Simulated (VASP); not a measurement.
# SiO₂: electric field gradients, by potentials

SiO₂, Ama2 (no. 40), 12 atoms in the cell.

| Potentials | Vzz of O (V/Å²) | Vzz of Si (V/Å²) | Time (s) |
|---|---|---|---|
| Si, O | 89.29 | -0.74 | 82 |
| Si_GW, O_GW | 91.26 | -0.91 | 130 |
| Si, O_h | 89.14 | -0.76 | 100 |

Limits: The O sites differ; the column shows the first in the POSCAR.

## Input of the first row

INCAR:
```
GGA = PE
PREC = Accurate
ENCUT = 950
EDIFF = 1E-7
LREAL = F
LASPH = T
ALGO = Normal
NELM = 120
LWAVE = F
LCHARG = F
ISMEAR = 0
SIGMA = 0.02
KPAR = 4
LEFG = T
QUAD_EFG = 0 -25.58
```

KPOINTS:
```
k-points
0
Gamma
  3 6 6
```

POSCAR:
```
SiO2
1.0
    8.2770600300      0.0000000000      0.0000000000
    0.0000000000      4.4043379700      2.4810154021
    0.0000000000     -4.4043379700      2.4810154021
Si O
4 8
Direct
    0.0626709400      0.6597634300      0.3313265200
    0.5626709400      0.3313265200      0.6597634300
    0.4373290600      0.6597634300      0.3313265200
    0.9373290600      0.3313265200      0.6597634300
    0.9566802700      0.9680721200      0.5346744700
    0.5000000000      0.3965832200      0.3965832200
    0.0433197300      0.5346744700      0.9680721200
    0.7500000000      0.4263874800      0.7387680100
    0.4566802700      0.5346744700      0.9680721200
    0.2500000000      0.7387680100      0.4263874800
    0.5433197300      0.9680721200      0.5346744700
    0.0000000000      0.3965832200      0.3965832200
```

Commands:
```
cat potpaw_PBE.64/Si/POTCAR potpaw_PBE.64/O/POTCAR > POTCAR
mpirun -np 4 vasp_std > vasp.out
```

Changes of the last row against the first:
```
- cat potpaw_PBE.64/Si/POTCAR potpaw_PBE.64/O/POTCAR > POTCAR
+ cat potpaw_PBE.64/Si/POTCAR potpaw_PBE.64/O_h/POTCAR > POTCAR
```

VASP 6.6.1 took 82 s on 4 cores (Intel Xeon 6975P-C (Granite Rapids)), a shared host.
